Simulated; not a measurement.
Write a Python script for the program, Python API that makes a Berry-phase polarisation of HgTe, space group P3_121. Level of theory (first run): PBEsol, PAW, cutoff 510 eV, 6×6×2 k-points, fixed occupations.

```
Hg Te
1.0
     4.65544    0.00000    0.00000
    -2.32772    4.03173    0.00000
     0.00000    0.00000   10.42319
Hg Te
3 3
Cartesian
  0.7359 1.2746 0.0000
  -1.5918 2.7571 6.9488
  3.1837 0.0000 3.4744
  1.1303 1.9577 5.2116
  -1.1974 2.0740 1.7372
  2.3949 0.0000 8.6860
```

Script `berry_hgte.py`:
```python
'''Change of polarisation in HgTe when one atom moves.'''

import dft as az
from ase import Atoms
import numpy as np

atoms = Atoms(
    ['Hg', 'Hg', 'Hg', 'Te', 'Te', 'Te'],
    scaled_positions=[
        (0.316142, 0.316142, 0.0),
        (0.0, 0.683858, 2 / 3),
        (0.683858, 0.0, 1 / 3),
        (0.485571, 0.485571, 0.5),
        (0.0, 0.514429, 1 / 6),
        (0.514429, 0.0, 5 / 6),
    ],
    cell=[
        (4.655438, 0.0, 0.0),
        (-2.327719, 4.031727, 0.0),
        (0.0, 0.0, 10.423189),
    ],
    pbc=True,
)
structure = az.Crystal.from_ase(atoms)

def polarisation(structure):
    return (
        structure.calculation()
        .functional('PBEsol')
        .basis(510)
        .kpoints(6, 6, 2)
        .scf(tolerance=1e-10)
        .occupations('fixed')
        .polarization()
        .run()
        .polarization()
    )


vectors = np.array(structure.lattice.vectors)
shifted = structure.move(1, to=np.array(structure.sites[1].position) + 0.03 * np.linalg.inv(vectors)[1])
before, after = polarisation(structure), polarisation(shifted)
for label, p in (('as typed', before), ('shifted', after)):
    print(label, 'reduced polarisation:', [round(axis.reduced, 4) for axis in p.axes], 'modulo', p.modulus)
# take the change on the nearest branch, then turn it into a dipole per cell
change = np.array([b.reduced - a.reduced for a, b in zip(before.axes, after.axes)])
change -= before.modulus * np.round(change / before.modulus)
dipole = change @ vectors
print('dipole change (e A):', np.round(dipole, 4) + 0.0)
print('column of the Born charge of', structure.sites[1].symbol, 'for a shift along y:', np.round(dipole / 0.03, 2) + 0.0)
```

```console
$ python berry_hgte.py
as typed reduced polarisation: [36.0, 36.0, 45.0] modulo 2
shifted reduced polarisation: [36.0099, 36.0141, 43.0005] modulo 2
dipole change (e A): [0.0135 0.0569 0.0056]
column of the Born charge of Hg for a shift along y: [0.45 1.9  0.19]
```

Reading the output:
- Spin-orbit coupling, which matters for elements this heavy, is left out.
- The structure comes from a database of computed cells and needn't be a stable or known phase.
- Polarisation is defined up to a quantum, so only the change along a continuous path has meaning.
- Wall time of the script: 2.4 min on 1 thread of Intel(R) Xeon(R) 6975P-C (Granite Rapids), with other jobs on the host, peak memory 1.1 GiB.
